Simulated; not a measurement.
# SnS (Cmcm): a series of runs

The runs below take SnS through single point, equation of state, with rPW86-PBE+rVV10.

Program: an electronic-structure code. These are calculated values, not measurements. Logs are shortened: lines on timing, memory, paths and dates and some standing lists are left out, and cuts for length are marked.

### Step 1. The structure

Symmetry: Cmcm, No. 63, orthorhombic system. The conventional cell has a = 4.148 Å, b = 11.480 Å, c = 4.177 Å, α = 90.00°, β = 90.00°, γ = 90.00°. Sn (site symmetry m2m) has 5 S at 2.63 to 2.96 Å as nearest neighbours. S (site symmetry m2m) is surrounded by 5 Sn at 2.63 to 2.96 Å.

Measurements of this composition are mostly on another form, of space group No. 62.

### Step 2. Single point, rPW86-PBE+rVV10, 23.37 Å³/atom (volume scaled by 0.94)

input.yaml

```yaml
crystal:
  lattice:
    - [2.0316615895, -5.622824264, 0.0]
    - [2.0316615895, 5.622824264, 0.0]
    - [0.0, 0.0, 4.0917311761]
  atoms:
    - { symbol: Sn, position: [0.12, 0.88, 0.75] }
    - { symbol: Sn, position: [0.88, 0.12, 0.25] }
    - { symbol: S, position: [0.349, 0.651, 0.75] }
    - { symbol: S, position: [0.651, 0.349, 0.25] }
hamiltonian:
  xc: { exchange: rpw86, correlation: pbe }
  pseudopotentials: { kind: paw }
  dispersion: rvv10
kpoints:
  mp_grid: { grid: [7, 7, 7] }
scf:
  occupations: { method: fermi_dirac, width: 0.05 }
output:
  forces: true
  stress: true
  eigenvalues: true
```

Potentials or basis: built-in PAW.

Command:

```bash
dft run input.yaml --threads 2 --pin off --max-ram 5120MiB --backend cpu --events-out ev --progress --plain --runs-dir out
```

The program printed:

```text
Warning: RAYON_NUM_THREADS=2 ignored (pool sized by the plan → 2); use --threads N
Engine: dft, aarch64-unknown-linux-gnu
Pseudopotentials: kind: paw
Pseudopotential: Sn, paw, valence charge 14, recommended cutoff 420 eV (normal), Sn.paw
Pseudopotential: S, paw, valence charge 6, recommended cutoff 420 eV (normal), S.paw
Functional definition: unnamed
  exchange = rpw86_x
  correlation = pbe_c + rvv10(6.3, 0.0093)
Crystal: 4 atoms, lattice volume = 93.485 Å³
Basis set: ecut = 420 eV, 1813 PW (Γ), exchange–correlation on 90×90×64 points (8 copies of the dense FFT grid, shifted against one another)
Bands: 24, of which v1, the nominal top of the filled ones, is band 20 counted from 1 (19 counted from 0)
Symmetry: 8 space group operations
Space group: Cmcm (ITA 63), of the structure as read, at distance tolerance 4.5e-5 Å
k-points: 64 of 343
Non-local potential: Sn, projectors of the file, l = 0: 2, l = 1: 2, l = 2: 2, l = 3: 2
Non-local potential: S, projectors of the file, l = 0: 2, l = 1: 2, l = 2: 2
PAW form: soft (Blöchl's): semilocal exchange-correlation on the pseudo side does not see the compensation charge
rVV10 density: all electrons in the spheres
PAW frozen core: Sn, regenerated for the run's functional, and the local potential with it (the file was generated under x = pbe(κ = 0.804, μ = 0.2195149727645171), c = pbe(β = 0.06672455060314922))
PAW frozen core: S, regenerated for the run's functional, and the local potential with it (the file was generated under x = pbe(κ = 0.804, μ = 0.2195149727645171), c = pbe(β = 0.06672455060314922))
PAW one-centre angular grid: Sn, 590 points (default); XC on 96 Gauss nodes
PAW one-centre angular grid: S, 110 points (default); XC on 64 Gauss nodes
Initial density: superposition of atomic densities (neutral atoms: chi_scale 0, normalization atom), corrected by the library's trained network
Initial wavefunctions: pseudopotential atomic-orbital guess
Functional: x = rpw86, c = pbe(β = 0.06672455060314922) + rvv10(b = 6.3, C = 0.0093)
SCF iter   1: F=—  HF=-13969.123632 eV  |F-HF|=—  |Δ(HF+E_count)|=         —  Δρ=4.70e-3  dr2=2.29e-2  ethr=1.77e-3  ⟨swp⟩=6.5  Hψ=7488  notcnv=0
preconditioner: auto → Resta (q_TF=auto, 2.368 Å⁻¹)  ε∞=3.3  [insulator: Δε(μ)=0.679 eV  Ē_g=16.136 eV  σ=0.050 eV  W_gap=1.00  n_scr=26 (ndim 8)  ℏωp=24.3 eV  f_vac=0.000  D(μ)=0.00/eV (n_scr^D=0)  ε∞_Penn≈3.3]
SCF iter   2: F=—  HF=-13969.114818 eV  |F-HF|=—  |Δ(HF+E_count)|=   8.81e-3  Δρ=1.73e-3  dr2=2.05e-3  ethr=5.72e-5  ⟨swp⟩=2.4  Hψ=2749  notcnv=0
SCF iter   3: F=—  HF=-13969.114535 eV  |F-HF|=—  |Δ(HF+E_count)|=   2.82e-4  Δρ=5.39e-4  dr2=2.33e-4  ethr=5.12e-6  ⟨swp⟩=2.9  Hψ=2889  notcnv=0
SCF iter   4: F=—  HF=-13969.114536 eV  |F-HF|=—  |Δ(HF+E_count)|=   5.21e-7  Δρ=1.27e-4  dr2=1.27e-5  ethr=5.82e-7  ⟨swp⟩=2.0  Hψ=2095  notcnv=0
SCF iter   5: F=—  HF=-13969.114533 eV  |F-HF|=—  |Δ(HF+E_count)|=   3.31e-6  Δρ=2.65e-5  dr2=5.33e-7  ethr=3.17e-8  ⟨swp⟩=2.0  Hψ=2809  notcnv=0
SCF iter   6: F=-13969.114533 eV  HF=-13969.114533 eV  |F-HF|=5.34e-8  |Δ(HF+E_count)|=   2.92e-7  Δρ=8.16e-6  dr2=6.46e-8  ethr=2.50e-10  ⟨swp⟩=7.0  Hψ=7634  notcnv=0
SCF 1 converged in 6 iterations: F = -13969.114533 eV  dr2 = 6.46e-8
SCF converged after 6 iterations
Free energy (F): -13969.114533 eV
Harris-Foulkes:  -13969.114533 eV  (|F-HF|=5.34e-8)
Internal energy: -13969.114514 eV  (E = F + TS)
E sigma→0 (E₀):  -13969.114524 eV
Entropy (-TS):   -0.000019 eV (-0.005 meV/atom)
Fermi energy:    9.193176 eV
--- Per-component energies (eV) ---
  E_band       = -182.082192
  E_kinetic    = 586.886855
  E_local      = -2071.404548  (includes V_loc(G=0)·N_el)
  E_nonlocal   = -13.524123
  E_hartree    = 1195.978832
  E_xc         = -958.370203
  E_vxc        = -366.982805  (∫ρ·V_xc dr)
  E_paw        = -9584.932075  (= ΣΔE_a)
  E_vpaw       = -709.006920  (= ΣTr[D̂ρ^β])
  E_aug_tail   = 0.000003  (compensation charges beyond the density's cutoff)
  E_ewald      = -3123.320713
  E_core_change = -0.428544  (= ΣΔE_core)
  E_smearing   = -0.000019  (= −TS)
  E_closure    = -0.000000  (closes the sum)
  Σ components = -13969.114533   (vs F -13969.114533, Δ=0.00e0)
--- Forces (eV/Å), atoms counted from 1 ---
  atom   1  Sn     0.00000000     0.03377379     0.00000000
  atom   2  Sn     0.00000000    -0.03377379     0.00000000
  atom   3  S      0.00000000    -0.30785521     0.00000000
  atom   4  S      0.00000000     0.30785521     0.00000000
  max |Σ_I F_I| component: 5.55e-17 eV/Å
--- Stress (GPa, compression-positive) ---
        3.087953       0.000000       0.000000
        0.000000       5.554966       0.000000
        0.000000       0.000000       3.292090
  P = ⅓ Tr σ = 3.9783 GPa (39.783 kbar)
--- Band table (eV; the first three rows and the last of 64) ---
  k-point 0: bands = ["-12.4999", "-12.4970", "-12.4775", "-12.4733", "-12.4666", "-12.4591", "-12.4269", "-12.4225", "-12.4136", "-12.3705", "-5.1268", "-3.2128", "2.7587", "2.9670", "4.1967", "5.0112", "5.4723", "6.3615", "6.8731", "8.1823", "12.5153", "12.7486", "12.9953", "13.3112"]
  k-point 1: bands = ["-12.4950", "-12.4938", "-12.4796", "-12.4760", "-12.4702", "-12.4524", "-12.4275", "-12.4206", "-12.4128", "-12.3754", "-5.0072", "-3.2315", "2.3010", "2.9723", "3.9217", "5.3875", "5.6200", "6.4836", "7.1626", "8.0432", "12.1335", "12.1676", "12.9074", "13.3506"]
  k-point 2: bands = ["-12.4909", "-12.4871", "-12.4817", "-12.4778", "-12.4725", "-12.4386", "-12.4308", "-12.4168", "-12.4115", "-12.3880", "-4.6679", "-3.3509", "1.6579", "2.5308", "3.9622", "5.7359", "6.0303", "6.7683", "7.7565", "7.8583", "11.1006", "11.1468", "11.3667", "12.2878"]
  k-point 63: bands = ["-12.4913", "-12.4858", "-12.4824", "-12.4784", "-12.4608", "-12.4535", "-12.4210", "-12.4122", "-12.4041", "-12.3965", "-4.0393", "-3.6990", "0.7250", "1.2373", "6.3412", "6.4433", "6.8378", "6.9099", "7.5829", "8.1181", "10.2426", "11.1378", "11.1629", "11.6349"]
```

Run time: 7.1 s. Hardware: 2 threads of Arm Neoverse V1, shared host; peak memory 0.49 GiB.

What came out:

```
Free energy            : -13969.1145 eV
Pressure               : 4.0 GPa
Largest force          : 0.308 eV/Å
Band gap on the k mesh : 0.66 eV, indirect (least direct gap 0.91 eV)
```

Caveat: odd divisions of the mesh miss points on the zone boundary, where band edges often lie, so the gap on the mesh can be too wide; spin-orbit coupling is left out, which moves the levels of the heavy elements; the cell was measured hot, at 905 K; the PAW data sets come from PBE, with cores solved anew for the run's functional, which leaves a small shift of forces and pressure.

### Step 3. Single point, rPW86-PBE+rVV10, 23.87 Å³/atom (volume scaled by 0.96)

input.yaml, as its differences from that of step 2:

```diff
@@ -2,5 +2,5 @@
   lattice:
-    - [2.0316615895, -5.622824264, 0.0]
-    - [2.0316615895, 5.622824264, 0.0]
-    - [0.0, 0.0, 4.0917311761]
+    - [2.0459695369, -5.6624229227, 0.0]
+    - [2.0459695369, 5.6624229227, 0.0]
+    - [0.0, 0.0, 4.1205471338]
   atoms:
```

Potentials or basis: built-in PAW.

Command:

```bash
dft run input.yaml --threads 2 --pin off --max-ram 5120MiB --backend cpu --events-out ev --progress --plain --runs-dir out
```

Wall time 6.8 s (2 threads of Arm Neoverse V1, shared host); peak memory 0.49 GiB.

The run converged. Its results:

| Property | Result |
| --- | --- |
| Free energy | -13969.1546 eV |
| Pressure | 2.5 GPa |
| Largest force | 0.223 eV/Å |
| Band gap on the k mesh | 0.74 eV, indirect (least direct gap 0.94 eV) |

Caveat: odd divisions of the mesh miss points on the zone boundary, where band edges often lie, so the gap on the mesh can be too wide; spin-orbit coupling is left out, which moves the levels of the heavy elements; the cell was measured hot, at 905 K; the PAW data sets come from PBE, with cores solved anew for the run's functional, which leaves a small shift of forces and pressure.

### Step 4. Single point, rPW86-PBE+rVV10, 24.37 Å³/atom (volume scaled by 0.98)

input.yaml, as its differences from that of step 3:

```diff
@@ -2,5 +2,5 @@
   lattice:
-    - [2.0459695369, -5.6624229227, 0.0]
-    - [2.0459695369, 5.6624229227, 0.0]
-    - [0.0, 0.0, 4.1205471338]
+    - [2.0600801175, -5.7014753493, 0.0]
+    - [2.0600801175, 5.7014753493, 0.0]
+    - [0.0, 0.0, 4.1489655983]
   atoms:
```

Command:

```bash
dft run input.yaml --threads 2 --pin off --max-ram 5120MiB --backend cpu --events-out ev --progress --plain --runs-dir out
```

Wall time 6.8 s (2 threads of Arm Neoverse V1, shared host); peak memory 0.5 GiB.

It converged, with:

```
Free energy            : -13969.1771 eV
Pressure               : 1.2 GPa
Largest force          : 0.198 eV/Å
Band gap on the k mesh : 0.81 eV, indirect (least direct gap 0.98 eV)
```

Caveat: odd divisions of the mesh miss points on the zone boundary, where band edges often lie, so the gap on the mesh can be too wide; spin-orbit coupling is left out, which moves the levels of the heavy elements; the cell was measured hot, at 905 K; the PAW data sets come from PBE, with cores solved anew for the run's functional, which leaves a small shift of forces and pressure.

### Step 5. Single point, rPW86-PBE+rVV10, 24.86 Å³/atom

input.yaml, as its differences from that of step 4:

```diff
@@ -2,5 +2,5 @@
   lattice:
-    - [2.0600801175, -5.7014753493, 0.0]
-    - [2.0600801175, 5.7014753493, 0.0]
-    - [0.0, 0.0, 4.1489655983]
+    - [2.074, -5.74, 0.0]
+    - [2.074, 5.74, 0.0]
+    - [0.0, 0.0, 4.177]
   atoms:
```

Command:

```bash
dft run input.yaml --threads 2 --pin off --max-ram 5120MiB --backend cpu --events-out ev --progress --plain --runs-dir out
```

Wall time 6.9 s (2 threads of Arm Neoverse V1, shared host); peak memory 0.5 GiB.

Results (log left out):

- Free energy: -13969.1840 eV
- Pressure: 0.0 GPa
- Largest force: 0.303 eV/Å
- Band gap on the k mesh: 0.88 eV, indirect (least direct gap 1.01 eV)

Caveat: odd divisions of the mesh miss points on the zone boundary, where band edges often lie, so the gap on the mesh can be too wide; spin-orbit coupling is left out, which moves the levels of the heavy elements; the cell was measured hot, at 905 K; the PAW data sets come from PBE, with cores solved anew for the run's functional, which leaves a small shift of forces and pressure.

### Step 6. Single point, rPW86-PBE+rVV10, 25.36 Å³/atom (volume scaled by 1.02)

input.yaml, as its differences from that of step 5:

```diff
@@ -2,5 +2,5 @@
   lattice:
-    - [2.074, -5.74, 0.0]
-    - [2.074, 5.74, 0.0]
-    - [0.0, 0.0, 4.177]
+    - [2.0877354996, -5.7780143529, 0.0]
+    - [2.0877354996, 5.7780143529, 0.0]
+    - [0.0, 0.0, 4.2046630578]
   atoms:
```

Potentials or basis: built-in PAW.

Command:

```bash
dft run input.yaml --threads 2 --pin off --max-ram 5120MiB --backend cpu --events-out ev --progress --plain --runs-dir out
```

Wall time 7.8 s (2 threads of Arm Neoverse V1, shared host); peak memory 0.51 GiB.

Results (log left out):

| Property | Result |
| --- | --- |
| Free energy | -13969.1766 eV |
| Pressure | -1.1 GPa |
| Largest force | 0.400 eV/Å |
| Band gap on the k mesh | 0.94 eV, indirect (least direct gap 1.04 eV) |

Caveat: odd divisions of the mesh miss points on the zone boundary, where band edges often lie, so the gap on the mesh can be too wide; spin-orbit coupling is left out, which moves the levels of the heavy elements; the cell was measured hot, at 905 K; the PAW data sets come from PBE, with cores solved anew for the run's functional, which leaves a small shift of forces and pressure.

### Step 7. Single point, rPW86-PBE+rVV10, 25.86 Å³/atom (volume scaled by 1.04)

input.yaml, as its differences from that of step 6:

```diff
@@ -2,5 +2,5 @@
   lattice:
-    - [2.0877354996, -5.7780143529, 0.0]
-    - [2.0877354996, 5.7780143529, 0.0]
-    - [0.0, 0.0, 4.2046630578]
+    - [2.1012926035, -5.8155349779, 0.0]
+    - [2.1012926035, 5.8155349779, 0.0]
+    - [0.0, 0.0, 4.2319668298]
   atoms:
@@ -22 +22,5 @@
   eigenvalues: true
+  write_density: true
+  write_potential: true
+  elf: true
+  volumetric_format: npy
```

Command:

```bash
dft run input.yaml --threads 2 --pin off --max-ram 5120MiB --backend cpu --events-out ev --progress --plain --runs-dir out
```

Run time: 10 s. Hardware: 2 threads of Arm Neoverse V1, shared host; peak memory 0.52 GiB.

It converged, with:

| Property | Result |
| --- | --- |
| Free energy | -13969.1565 eV |
| Pressure | -2.1 GPa |
| Largest force | 0.491 eV/Å |
| Band gap on the k mesh | 0.99 eV, indirect (least direct gap 1.07 eV) |

Caveat: odd divisions of the mesh miss points on the zone boundary, where band edges often lie, so the gap on the mesh can be too wide; spin-orbit coupling is left out, which moves the levels of the heavy elements; the cell was measured hot, at 905 K; the PAW data sets come from PBE, with cores solved anew for the run's functional, which leaves a small shift of forces and pressure.

### Step 8. Single point, rPW86-PBE+rVV10, 26.35 Å³/atom (volume scaled by 1.06)

input.yaml, as its differences from that of step 7:

```diff
@@ -2,5 +2,5 @@
   lattice:
-    - [2.1012926035, -5.8155349779, 0.0]
-    - [2.1012926035, 5.8155349779, 0.0]
-    - [0.0, 0.0, 4.2319668298]
+    - [2.1146769937, -5.8525776007, 0.0]
+    - [2.1146769937, 5.8525776007, 0.0]
+    - [0.0, 0.0, 4.2589227593]
   atoms:
@@ -22,5 +22 @@
   eigenvalues: true
-  write_density: true
-  write_potential: true
-  elf: true
-  volumetric_format: npy
```

Command:

```bash
dft run input.yaml --threads 2 --pin off --max-ram 5120MiB --backend cpu --events-out ev --progress --plain --runs-dir out
```

Wall time 7.8 s (2 threads of Arm Neoverse V1, shared host); peak memory 0.51 GiB.

The run converged. Its results:

* Free energy: -13969.1250 eV
* Pressure: -3.0 GPa
* Largest force: 0.576 eV/Å
* Band gap on the k mesh: 1.03 eV, indirect (least direct gap 1.09 eV)

Caveat: odd divisions of the mesh miss points on the zone boundary, where band edges often lie, so the gap on the mesh can be too wide; spin-orbit coupling is left out, which moves the levels of the heavy elements; the cell was measured hot, at 905 K; the PAW data sets come from PBE, with cores solved anew for the run's functional, which leaves a small shift of forces and pressure.

### Step 9. Equation of state, rPW86-PBE+rVV10

Potentials or basis: built-in PAW.

No new run: the results of the series are fitted here.

Results:

```yaml
Equilibrium_volume: 24.85 Å³/atom
Bulk_modulus_at_fixed_shape_and_positions: 57 GPa
Pressure_derivative_of_the_bulk_modulus: 4.2
```

Energy against volume, from the lowest point:
```
volume (Å³/atom)  energy (meV/atom)
          23.371              17.36
          23.869               7.35
          24.366               1.71
          24.863               0.00
          25.360               1.83
          25.858               6.86
          26.355              14.76
```

Caveat: the potentials were made for another functional, which shifts forces and pressure; the cell was scaled at fixed shape and fractional positions, which overstates the stiffness of a crystal with free parameters, most of all of layers and chains; the cell was measured hot, at 905 K.
